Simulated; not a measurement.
The calculation used DFT PBE, scalar-relativistic, plane waves, PAW. All cells share a 420 eV cutoff and Γ-centred k meshes spaced about 0.3 Å⁻¹ or finer (0.25 for metals, 2π included). No spin polarisation.

This relaxed Ca3PbO cell comes from a structure search over trial cells.

```
Ca Pb O
1.0
     4.87221    0.00000    0.00000
     0.00000    4.87221    0.00000
     0.00000    0.00000    4.87221
Ca Pb O
3 1 1
Direct
  0.00000 0.50000 0.50000
  0.50000 0.50000 0.00000
  0.50000 0.00000 0.50000
  0.00000 0.00000 0.00000
  0.50000 0.50000 0.50000
```

Question: Does it survive phonon and random-displacement tests?

Answer: As far as tested, yes. The phonons on a 2×2×2 q mesh of the computed 5-atom cell show no imaginary mode. (Phonon run: 6×6×6 k mesh, Gaussian smearing of 0.10 eV.) After random moves of the atoms it relaxes back. The optical modes at Γ run from 93 to 268 cm⁻¹, and the highest mode on the mesh lies at 365 cm⁻¹. The cell is of the antiperovskite type. Ca is surrounded by 2 O at 2.44 Å, 4 Pb at 3.45 Å and 8 Ca at 3.45 Å; Pb has 12 Ca at 3.45 Å; O is surrounded by 6 Ca at 2.44 Å. It has the structure into which a cell as deposited in COD relaxes.

Spin–orbit coupling, which can matter for Pb, is left out. Phonons of metals hang on the k mesh and the smearing.

Wall time of the runs, where recorded: PBE cell relaxation (3 runs, 5 atoms), 21 to 37 s each on one thread; PBE phonon run, 6.3 min on 3 threads. They ran on Arm Neoverse N1. The times give a sense of scale, and aren't a controlled comparison. The hosts were shared, and the program was a development build.
